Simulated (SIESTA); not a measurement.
Set up this calculation in SIESTA 5.4.2, as the native input.

```
Task                   : relaxation of cell and atoms
Functional             : PBE
Potentials or basis    : PseudoDojo 0.4 standard (PBE files)
Basis                  : DZP (energy shift 0.003 Ry; two zetas on semicore shells)
Grid cutoff            : 1200 Ry
Energy shift           : 0.003 Ry
k mesh                 : 5 × 5 × 5
Occupations            : fermi-dirac, width 0.05 eV
Spin                   : no spin polarisation
optimiser              : Broyden
force tolerance        : 0.01 eV/Å
stress tolerance (GPa) : 0.05
```

The system is Sn2Pt.

```
Pt Sn
1.0
     0.00000    3.21250    3.21250
     3.21250    0.00000    3.21250
     3.21250    3.21250    0.00000
Pt Sn
1 2
Direct
  0.00000 0.00000 0.00000
  0.75000 0.75000 0.75000
  0.25000 0.25000 0.25000
```

The input as run:

Sn2Pt.fdf

```
SystemName                      Sn2Pt
SystemLabel                     Sn2Pt
NumberOfSpecies                 2
NumberOfAtoms                   3
%block ChemicalSpeciesLabel
  1  78 Pt
  2  50 Sn
%endblock ChemicalSpeciesLabel

LatticeConstant                 1.0 Ang
%block LatticeVectors
     0.0000000000     3.2125000000     3.2125000000
     3.2125000000     0.0000000000     3.2125000000
     3.2125000000     3.2125000000     0.0000000000
%endblock LatticeVectors
AtomicCoordinatesFormat         Fractional
%block AtomicCoordinatesAndAtomicSpecies
     0.0000000000     0.0000000000     0.0000000000  1  Pt
     0.7500000000     0.7500000000     0.7500000000  2  Sn
     0.2500000000     0.2500000000     0.2500000000  2  Sn
%endblock AtomicCoordinatesAndAtomicSpecies

%block kgrid.MonkhorstPack
    5   0   0  0.0
    0   5   0  0.0
    0   0   5  0.0
%endblock kgrid.MonkhorstPack
XC.Functional                   GGA
XC.Authors                      PBE
PAO.BasisSize                   DZP
PAO.EnergyShift                 0.003 Ry
Mesh.Cutoff                     1200 Ry
OccupationFunction              FD
ElectronicTemperature           0.05 eV
MaxSCFIterations                120
SCF.MustConverge                false
SCF.Mixer.Method                Pulay
SCF.Mixer.Weight                0.25
SCF.Mixer.History               8
SCF.DM.Tolerance                5.0e-05
SCF.H.Tolerance                 1.0e-03 eV
WriteForces                     true
Charge.Mulliken                 end
MD.TypeOfRun                    Broyden
MD.Steps                        40
MD.MaxForceTol                  0.01 eV/Ang
MD.MaxDispl                     0.1 Ang
WriteCoorStep                   true
AtomCoorFormatOut               Fractional
MD.VariableCell                 true
MD.MaxStressTol                 0.05 GPa
%block PAO.Basis
  Pt 5
  n=5 0 2
    2.732 0.000
  n=6 0 2
    7.326 0.000
  n=5 1 2
    3.260 0.000
  n=6 1 1
    7.326
  n=5 2 2
    5.692 0.000
  Sn 4
  n=5 0 2
    6.432 0.000
  n=5 1 2
    8.686 0.000
  n=4 2 2
    3.759 0.000
  n=5 2 1
    8.686
%endblock PAO.Basis
```

Potentials or basis: PseudoDojo 0.4 standard (PBE files), DZP (energy shift 0.003 Ry; two zetas on semicore shells).

The run is started by

```bash
$ siesta < Sn2Pt.fdf > Sn2Pt.out 2>&1
```

It gave:

| Quantity | Value |
| --- | --- |
| Relaxed volume | 23.75 Å³/atom |
| Relaxed cell | a = 4.654 Å, b = 4.654 Å, c = 4.654 Å, α = 60.00°, β = 60.00°, γ = 60.00° |
| Space group after relaxing (to 0.05 Å) | Fm-3m (No. 225) |
| Energy gained by relaxing | 36.0 meV/atom |
| Ionic steps | 4 |
| Pressure after relaxing | 0.0 GPa |
| Band gap on the k mesh | none (metal or under the smearing width) |

Caveat: short orbitals over semicore shells can move pressures by several GPa; the basis of atomic orbitals isn't converged, which shifts pressures, moduli and gaps.

Run time: 5.7 min on 1 thread of Intel(R) Xeon(R) 6975P-C (Granite Rapids), on a shared host, peak memory 0.71 GiB.
